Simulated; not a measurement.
## MoPt: the effect of functional

Crystal: MoPt.

```
Pt Mo
1.0
     2.85860    0.00000    0.00000
    -1.42930    2.47562    0.00000
     0.00000    0.00000    4.58666
Pt Mo
1 1
Direct
  0.33333 0.66667 0.50000
  0.66667 0.33333 0.00000
```

The cell comes from a database or a generator and needn't be the stable form of this composition.

The cell isn't the ideal one: volume scaled by 1.04.

Alike in all runs:

| Property | Result |
| --- | --- |
| Program | unnamed code |
| Task | single point |
| Potentials or basis | all-electron LAPW, scalar-relativistic |
| Cutoff | 252 eV (chosen from the basis error) |
| Basis error allowed | 0.001 eV/atom |
| k mesh | 11 × 11 × 6 |
| Occupations | fermi-dirac, width 0.05 eV |
| Spin | no spin polarisation |

```tsv
functional	pressure (GPa)
LDA	?
PBEsol	-19.5
r2SCAN	-15.5
```

What does the run with functional LDA give?

Pressure -23.9 GPa.

Runs at the PBE level aren't shown here.

Wall times with 2 atoms in the input: LDA single point, 94 s; PBEsol single point, 95 s; r2SCAN single point, 1.8 min. They ran on one thread of Arm Neoverse N1. Each time covers all that its run computed. The hosts were shared, so the times are rough. The program was a development build.
